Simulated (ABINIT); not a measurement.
The system is CuS.

```xyz
2
Lattice="0.0000 2.5800 2.5800 2.5800 0.0000 2.5800 2.5800 2.5800 0.0000" Properties=species:S:1:pos:R:3 pbc="T T T"
Cu    3.8700    3.8700    3.8700
S     0.0000    0.0000    0.0000
```

Measurements of this composition are mostly on another form, of space group No. 194.

```yaml
Program: ABINIT 10.8.3 (patched build)
Task: relaxation of cell and atoms
Functional: LDA
Potentials_or_basis: JTH PAW LDA v2.0
Cutoff: 707 eV
k_mesh: 7 × 7 × 7
Occupations: fermi-dirac, width 0.05 eV
Spin: no spin polarisation
```

At the start: pressure -5.0 GPa; volume 17.17 Å³/atom.

**Question.** How do energy, volume and symmetry change on relaxing?

**Answer.** Over 5 steps the energy falls by 14.5 meV/atom and the volume is 16.29 Å³/atom (-5.1 %); space group F-43m (No. 216, to 0.05 Å).

The path:
```tsv
step	energy change (eV)	largest force (eV/Å)	pressure (GPa)	volume (Å³)
1	0.0000	0.0000	-5.00	34.35
2	-0.0142	0.0000	-3.68	33.83
3	-0.0289	0.0000	0.38	32.48
4	-0.0290	0.0000	-0.02	32.60
5	-0.0290	0.0000	0.00	32.59
```

Final structure:
```yaml
crystal:
  lattice:
    - [0.00000, 2.53523, 2.53523]
    - [2.53523, 0.00000, 2.53523]
    - [2.53523, 2.53523, 0.00000]
  atoms:
    - { symbol: Cu, position: [0.75000, 0.75000, 0.75000] }
    - { symbol: S, position: [0.00000, 0.00000, 0.00000] }
```

Caveat: the run has no spin polarisation.

Timing: the LDA cell relaxation behind this (2 atoms in its input) needed 2.1 min (wall time) on one thread of Arm Neoverse V1. Launch command: `abinit run.abi > log 2>&1`. The host was shared with other jobs.
